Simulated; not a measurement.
## ScS (Fm-3m), two-dimensional strain map

The calculation used an electronic-structure code, DFT PBE, scalar-relativistic, plane waves, PAW. Cutoff 420 eV, Γ-centred 16×16×16 k-points, Gaussian smearing of 0.15 eV. No spin polarisation. Energies are free energies at this smearing, counted from the undisturbed cell; pressure is positive in compression.

The undisturbed cell (as given, not relaxed at this level; it stands at 3.2 GPa, and it needn't be the usual structure):

```
Sc S
1.0
     0.00000    2.58300    2.58300
     2.58300    0.00000    2.58300
     2.58300    2.58300    0.00000
Sc S
1 1
Cartesian
  2.5830 2.5830 2.5830
  0.0000 0.0000 0.0000
```

The cell is strained by p along both x and y and by q along z, fractional coordinates fixed. Points are written (p, q).

Energy above the undisturbed cell in meV/atom (a dash: not computed):

```
 p \ q  -0.030  -0.015  0.000  0.015  0.030
-0.030    83.8    64.4   52.9   48.1   48.7
-0.015    45.8       –   17.9      –      –
 0.000    24.8       –    0.0      –    1.4
 0.030    24.3       –    5.7      –   13.2
```

Pressure in GPa:

```
 p \ q  -0.030  -0.015  0.000  0.015  0.030
-0.030    15.6    13.3   11.2    9.5    8.0
-0.015    11.0       –    6.9      –      –
 0.000     7.1       –    3.2      –    0.2
 0.030     1.1       –   -2.5      –   -5.2
```

Run times: 13 of the runs behind this (PBE single point; inputs of 2 atoms) needed 2.2 to 7.4 s of wall time each (median 5.2 s), on one thread (processor not recorded). Launch command: `dft run input.yaml --threads 1 --pin off --max-ram 1228MiB --backend cpu --events-out ev --progress --plain --runs-dir out`. The program was a development build.
